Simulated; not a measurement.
# Response of InP to small distortions

```
In P
1.0
     0.00000    2.93050    2.93050
     2.93050    0.00000    2.93050
     2.93050    2.93050    0.00000
In P
1 1
Direct
  0.00000 0.00000 0.00000
  0.75000 0.75000 0.75000
```

Atom numbers follow the list: In1, P2.

The cell is COD entry 1010146, as deposited and not checked against the literature; nothing was relaxed. It is an old determination, and later ones may differ.

No spin–orbit coupling, which matters for the heavy atoms here.

The calculation used DFT, PBE, all-electron PAW with datasets made for the crystal, scalar-relativistic.

The runs use a Γ-centred 11×11×11 k mesh, Fermi–Dirac smearing of 0.03 eV, cutoff 240 eV (chosen by the program for this cell), no spin polarisation.

The unchanged cell is at 3.34 GPa.

x, y and z are the Cartesian axes of the cell as listed; fractional coordinates follow a strain, and an engineering shear is twice the off-diagonal strain component.

Vzz stands for the principal value of largest size of the field-gradient tensor, whatever its axis.

Spin–orbit coupling is left out, which moves gradients at and beside heavy atoms by some per cent and at worst by a factor of two.

With this change (z strained by +3 % at fixed volume), what becomes of the energy and stress and field gradients and gap?

Energy change +4 meV/atom; stress change (xx, yy, zz, yz, xz, xy) 0.59, 0.59, -1.34, 0.00, 0.00, 0.00 GPa, compression positive; Vzz in 10²¹ V/m²: In1 0 → -1.74 (η = 0.00), P2 0 → 0.61 (η = 0.00); gap on the k mesh 0.71 → 0.63 eV.

With this change (equal xy, yz and zx engineering shear strains of -1.5 %), what becomes of the energy and stress and forces and field gradients and gap?

Energy change +4 meV/atom; stress change (xx, yy, zz, yz, xz, xy) 0.07, 0.07, 0.07, 1.13, 1.13, 1.13 GPa, compression positive; change of the force on In1 (0.143, 0.143, 0.143) eV/Å; Vzz in 10²¹ V/m²: In1 0 → -2.27 (η = 0.00), P2 0 → -0.49 (η = 0.00); gap on the k mesh 0.71 → 0.67 eV.

With atom 1 (In) moved by (0.0289, 0.0289, 0.0289) Å: energy change +5 meV/atom; stress change (xx, yy, zz, yz, xz, xy) 0.06, 0.06, 0.06, -0.75, -0.75, -0.75 GPa, compression positive; change of the force on In1 (-0.217, -0.217, -0.217) eV/Å; Vzz in 10²¹ V/m²: In1 0 → 3.03 (η = 0.00), P2 0 → -0.31 (η = 0.00); gap on the k mesh 0.71 → 0.62 eV.

What force constant does this one finite step give for In1 along its displacement (all its periodic images move with it)?

k = −ΔF·u/|u|² = 7.52 eV/Å², so the force pulls the atom back.

Timing: 4 timed runs behind this (inputs of 2 atoms) needed 14 to 25 s of wall time each, on one thread of Arm Neoverse V2 (where recorded). Launch command: `dft run input.yaml --threads 1 --pin off --max-ram 2048MiB --backend cpu --events-out ev --progress --plain --runs-dir out`. Some hosts were shared with other jobs. The program was a development build.
